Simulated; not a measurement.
Space group P-3m1 (No. 164). a = 3.440 Å, b = 3.440 Å, c = 6.146 Å, α = 90.00°, β = 90.00°, γ = 120.00°
```
atom site symmetry x y z
  Ta    1a      -3m.  0.0000  0.0000  0.0000
  Se    2d       3m.  0.6667  0.3333  0.7286
```

Equation of state of this TaSe₂ structure (not necessarily the ground state), with shape and atoms relaxed at each volume where symmetry leaves them free. It has no gap at any of these volumes. Method: DFT PBE+D3(BJ), scalar-relativistic, plane waves, PAW.

Cutoff 420 eV; k points 15×15×8 on the computed 3-atom cell (Γ-centred); Gaussian smearing, width 0.10 eV; no spin polarisation.

```json
{"V (Å³/atom)": "18.478", "E − E(largest V) (meV/atom)": "41.22", "P (GPa)": "9.47"}
{"V (Å³/atom)": "19.108", "E − E(largest V) (meV/atom)": "10.73", "P (GPa)": "6.18"}
{"V (Å³/atom)": "19.738", "E − E(largest V) (meV/atom)": "-8.15", "P (GPa)": "3.56"}
{"V (Å³/atom)": "20.368", "E − E(largest V) (meV/atom)": "-17.89", "P (GPa)": "1.51"}
{"V (Å³/atom)": "20.998", "E − E(largest V) (meV/atom)": "-20.63", "P (GPa)": "-0.01"}
{"V (Å³/atom)": "21.628", "E − E(largest V) (meV/atom)": "-18.15", "P (GPa)": "-1.15"}
{"V (Å³/atom)": "22.258", "E − E(largest V) (meV/atom)": "-11.94", "P (GPa)": "-1.92"}
{"V (Å³/atom)": "23.098", "E − E(largest V) (meV/atom)": "0.00", "P (GPa)": "-2.49"}
```

**Question.** Fit a third-order Birch–Murnaghan equation to E(V).

**Answer.** V0 = 20.99 Å³/atom, B0 = 43 GPa, B0' = 9.1. B0' is unusual or poorly fixed by this range.

Spin-orbit coupling is left out, which matters for the bands of heavy elements. Spin polarisation was left out, and a magnetic state may lie lower.

Wall-clock times with 3 atoms in the input, where recorded: PBE+D3(BJ) cell relaxation, 38 s; PBE+D3(BJ) fixed-volume relaxation (7 runs), 84 s to 1.7 min each. They ran on one thread of Arm Neoverse V1. Launch command: `dft run input.yaml --threads 1 --pin off --max-ram 2560MiB --backend cpu --events-out ev --progress --plain --runs-dir out`. Each time covers all that its run computed. The hosts were shared with other jobs. The program was a development build.
